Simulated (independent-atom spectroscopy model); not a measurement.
Line intensities are computed for a thin foil, without absorption or detector efficiency. Only a fixed set of main lines is modelled (Kα, Kβ; from Sc Lℓ, Lη, Lα, Lβ1-4,6,15, Lγ1-3; from Gd Mα and Mβ, which are rough), and Siegbahn partners within 80 eV are merged at their weighted mean. Lines under 0.5 % are left out. Conditions: 100 keV beam, spectrum up to 20 keV.

Question: Every element of the compound shows at least one peak. Which elements are present, and in what ratio?

| energy (keV) | relative intensity |
| --- | --- |
| 1.792 | 3.8 |
| 1.876 | 1.3 |
| 2.042 | 99.2 |
| 2.124 | 40.9 |
| 2.171 | 0.62 |
| 2.196 | 6.5 |
| 2.219 | 1.2 |
| 2.253 | 3.8 |
| 2.304 | 0.50 |
| 2.382 | 1.1 |
| 2.503 | 0.95 |
| 2.558 | 100.0 |
| 2.683 | 36.1 |
| 2.755 | 8.2 |
| 2.763 | 0.68 |
| 2.836 | 5.5 |
| 2.965 | 2.0 |
| 3.181 | 1.4 |
| 15.691 | 13.9 |
| 15.775 | 26.5 |
| 17.662 | 6.6 |
| 17.969 | 0.94 |
| 19.150 | 10.3 |
| 19.279 | 19.5 |

In this model the signal per atom, relative to the largest, is 0.992 for the peak at 2.042, 1.00 for the peak at 2.558.

Answer: ZrRu. Assignments: 1.792 Zr Lℓ, 1.876 Zr Lη, 2.042 Zr Lα1,2, 2.124 Zr Lβ1, 2.171 Zr Lβ6, 2.196 Zr Lβ3,4, 2.219 Zr Lβ2,15, 2.253 Ru Lℓ, 2.304 Zr Lγ1, 2.382 Ru Lη, 2.503 Zr Lγ2,3, 2.558 Ru Lα1,2, 2.683 Ru Lβ1, 2.755 Ru Lβ3,4, 2.763 Ru Lβ6, 2.836 Ru Lβ2,15, 2.965 Ru Lγ1, 3.181 Ru Lγ2,3, 15.691 Zr Kα2, 15.775 Zr Kα1, 17.662 Zr Kβ1,3, 17.969 Zr Kβ2, 19.150 Ru Kα2, 19.279 Ru Kα1. Intensity over signal per atom gives Zr 99.2/0.992 ≈ 100, Ru 100.0/1.00 ≈ 100, in the ratio 1 : 1.
